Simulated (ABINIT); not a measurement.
Wanted: the native input for an ABINIT 10.8.3 (patched build) run.

- Task: equation of state
- Functional: PBEsol
- Potentials or basis: JTH PAW PBE v2.0
- Cutoff: 599 eV
- k mesh: 11 × 11 × 11
- Occupations: fermi-dirac, width 0.05 eV
- Spin: no spin polarisation
- Fine-grid cutoff: 1197.3 eV

The system is Ge2Mo.

```xyz
3
Lattice="-1.6601 1.6601 4.0932 1.6601 -1.6601 4.0932 1.6601 1.6601 -4.0932" Properties=species:S:1:pos:R:3 pbc="T T T"
Mo    0.0000    0.0000    0.0000
Ge    0.0000    0.0000    2.7697
Ge    0.0000    0.0000    5.4167
```

The cell comes from a database or a generator and needn't be the stable form of this composition.

One way to write it, as run:

run.abi

```
# Datasets: one volume each
ndtset 7
getwfk -1
scalecart1 3*0.9795861087
scalecart2 3*0.9864848297
scalecart3 3*0.9932883884
scalecart4 3*1.0000000000
scalecart5 3*1.0066227096
scalecart6 3*1.0131594038
scalecart7 3*1.0196128224

# Pseudopotentials
pp_dirpath "./"
pseudos "Mo.GGA_PBE-JTH.xml, Ge.GGA_PBE-JTH.xml"

# Structure
acell 8.9170331393 8.9170331393 8.9170331393
rprim
    -0.3518129415     0.3518129415     0.8674418184
     0.3518129415    -0.3518129415     0.8674418184
     0.3518129415     0.3518129415    -0.8674418184
ntypat 2
znucl 42 32
natom 3
typat 1 2 2
xred
     0.0000000000     0.0000000000     0.0000000000
     0.3383257100     0.3383257100     0.0000000000
     0.6616742900     0.6616742900     0.0000000000

# Plane-wave basis
ecut 22.0
pawecutdg 44.0
pawxcdev 0

# k points
kptopt 1
ngkpt 11 11 11
nshiftk 1
shiftk 0.0 0.0 0.0

# Exchange and correlation
ixc -116133

# Bands and occupations
nband 26
occopt 3
tsmear 0.00183747

# SCF cycle
nstep 100
tolvrs 1.0e-9

# Output
iomode 3
prtwf 1
prtden 0
prteig 0
prtebands 0
enunit 1
```

Potentials or basis: JTH PAW PBE v2.0.

Launch:

```console
$ abinit run.abi > log 2>&1
```

Results of the run:

- Equilibrium volume: 14.91 Å³/atom
- Bulk modulus at fixed shape and positions: 182 GPa
- Pressure derivative of the bulk modulus: 4.8

Caveat: pressures at fixed basis lie under the slope of the energies; the cell was scaled at fixed shape and fractional positions, which overstates the stiffness of a crystal with free parameters, most of all of layers and chains; the PAW data sets were made with another functional, which shifts forces and pressure a little.

Wall time 27 min on 1 thread of Arm Neoverse V2, on a shared host, peak memory 0.35 GiB.
